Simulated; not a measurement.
## ZnO (zincite): the effect of functional

Crystal: ZnO (zincite).

```
Zn O
1.0
     3.22750    0.00000    0.00000
    -1.61375    2.79510    0.00000
     0.00000    0.00000    5.17077
Zn O
2 2
Direct
  0.66667 0.33333 0.00000
  0.33333 0.66667 0.50000
  0.33333 0.66667 0.87901
  0.66667 0.33333 0.37901
```

The cell isn't the ideal one: volume scaled by 0.98.

Alike in all runs:

```yaml
Program: an electronic-structure code
Task: single point
Potentials_or_basis: all-electron LAPW, scalar-relativistic
Basis_error_allowed: 0.002 eV/atom
k_mesh: 9 × 9 × 5
Occupations: fermi-dirac, width 0.05 eV
Spin: no spin polarisation
```

Question: One run gave: gap on the mesh 0.74 eV; pressure 1.4 GPa; largest force 0.07 eV/Å. Which functional did it use?
A. PBEsol
B. LDA
C. r2SCAN

Answer: A.

| functional | cutoff | gap on the mesh (eV) | pressure (GPa) | largest force (eV/Å) |
| --- | --- | --- | --- | --- |
| LDA | 402 eV (chosen from the basis error) | 0.78 | -4.3 | 0.06 |
| PBEsol | 402 eV (chosen from the basis error) | 0.74 | 1.4 | 0.07 |
| r2SCAN | 403 eV (chosen from the basis error) | 1.29 | 2.0 | 0.08 |

Wall times with 4 atoms in the input: LDA single point, 13 s; PBEsol single point, 14 s; r2SCAN single point, 16 s. They ran on 2 threads of Intel Xeon 6975P-C (Granite Rapids). This isn't a like-for-like benchmark. The hosts were shared, and the program was a development build.
